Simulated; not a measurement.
Runs of the program on Bi2Pd (Urvantsevite). Symmetry: I4/mmm, No. 139, tetragonal system. The conventional cell has a = 3.362 Å, b = 3.362 Å, c = 12.983 Å, α = 90.00°, β = 90.00°, γ = 90.00°. Bi (site symmetry 4mm) is surrounded by 4 Pd at 2.97 Å and 4 Bi at 3.36 Å. Pd (site symmetry 4/mmm) is surrounded by 8 Bi at 2.97 Å and 4 Pd at 3.36 Å.

```tsv
task	level	cutoff (eV)	basis error allowed	pressure (GPa)	largest force (eV/Å)
single point	PBEsol	228	0.001 eV/atom	-1.3	0.12
band structure	r2SCAN	211	0.002 eV/atom	1.3	0.13
band structure	LDA	211	0.002 eV/atom	(a)	0.28
band structure	PBEsol	211	0.002 eV/atom	-1.3	0.12
```

Alike in all rows: potentials or basis all-electron LAPW, scalar-relativistic; no spin polarisation; cell as given; k mesh 11 × 11 × 11; smearing fermi-dirac 0.05 eV.

Problem. Fill in the values left out.

Solution. (a) -3.6.

Not every run made on this cell is shown here.

Time and hardware: 4 timed runs behind this (inputs of 3 atoms) took 58 to 74 s of wall time each, on 2 threads of Arm Neoverse V1 or Arm Neoverse V2. The hosts were shared with other jobs. The program was a development build.
